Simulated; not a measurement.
# Relaxation of HfBe2

Theory: DFT PBE, scalar-relativistic, plane waves, PAW. Run with 420 eV cutoff, 12×12×14 k-mesh, Gaussian smearing of 0.10 eV, no spin polarisation.

What was changed: relaxed at 8 GPa.

Spin–orbit coupling is left out, which can shift energies with elements as heavy as these.

Other phases may be more stable at this pressure.

Input:

```yaml
crystal:
  lattice:
    - [3.7028275031, 0.0, 0.0]
    - [-1.8514137516, 3.2067426835, 0.0]
    - [0.0, 0.0, 3.128802024]
  atoms:
    - { symbol: Hf, position: [0.0, 0.0, 0.0] }
    - { symbol: Be, position: [0.3333333333, 0.6666666667, 0.5] }
    - { symbol: Be, position: [0.6666666667, 0.3333333333, 0.5] }
basis:
  ecutwfc: 420
kpoints:
  mp_grid: { grid: [12, 12, 14] }
hamiltonian:
  xc: pbe
scf:
  occupations: { method: gaussian, width: 0.1 }
output:
  forces: true
  stress: true
  eigenvalues: true
relax:
  adjacent_minimum: "off"
  f_tol: 0.008
  max_steps: 50
  cell: { stress_tol: 0.08, p_target: 8.0 }
```

F is the free energy. Steps run on the plane waves of an earlier cell, but the last one, and at times one on the way, on a freshly chosen basis, so a repeated geometry can differ a little in energy. The relaxation lowers the enthalpy F + PV at the target pressure, so F itself can rise.

Steps:

```json
{"step": "1", "F − F(1) (eV)": "0.0000", "largest force component (eV/Å)": "0.000", "V (Å³/atom)": "12.384", "P (GPa)": "8.17"}
{"step": "2", "F − F(1) (eV)": "-0.0056", "largest force component (eV/Å)": "0.000", "V (Å³/atom)": "12.422", "P (GPa)": "7.68"}
{"step": "3", "F − F(1) (eV)": "-0.0022", "largest force component (eV/Å)": "0.000", "V (Å³/atom)": "12.398", "P (GPa)": "7.98"}
{"step": "4", "F − F(1) (eV)": "-0.0022", "largest force component (eV/Å)": "0.000", "V (Å³/atom)": "12.398", "P (GPa)": "7.98"}
```

Relaxed structure:

```cif
data_structure
_symmetry_space_group_name_H-M 'P 1'
_symmetry_Int_Tables_number 1
_cell_length_a 3.7020
_cell_length_b 3.7020
_cell_length_c 3.1337
_cell_angle_alpha 90.000
_cell_angle_beta 90.000
_cell_angle_gamma 120.000
_cell_volume 37.19
loop_
_atom_site_label
_atom_site_type_symbol
_atom_site_fract_x
_atom_site_fract_y
_atom_site_fract_z
_atom_site_occupancy
Hf1 Hf 0.00000 0.00000 0.00000 1
Be1 Be 0.33333 0.66667 0.50000 1
Be2 Be 0.66667 0.33333 0.50000 1
```

It takes space group P6/mmm (No. 191, hexagonal). Conventional cell: a = 3.702 Å, b = 3.702 Å, c = 3.134 Å, α = 90.00°, β = 90.00°, γ = 120.00°. Hf (site symmetry 6/mmm) is surrounded by 12 Be at 2.65 Å. Be (site symmetry -6m2) is surrounded by 3 Be at 2.14 Å.

The run converged. The run took roughly 16 core-seconds.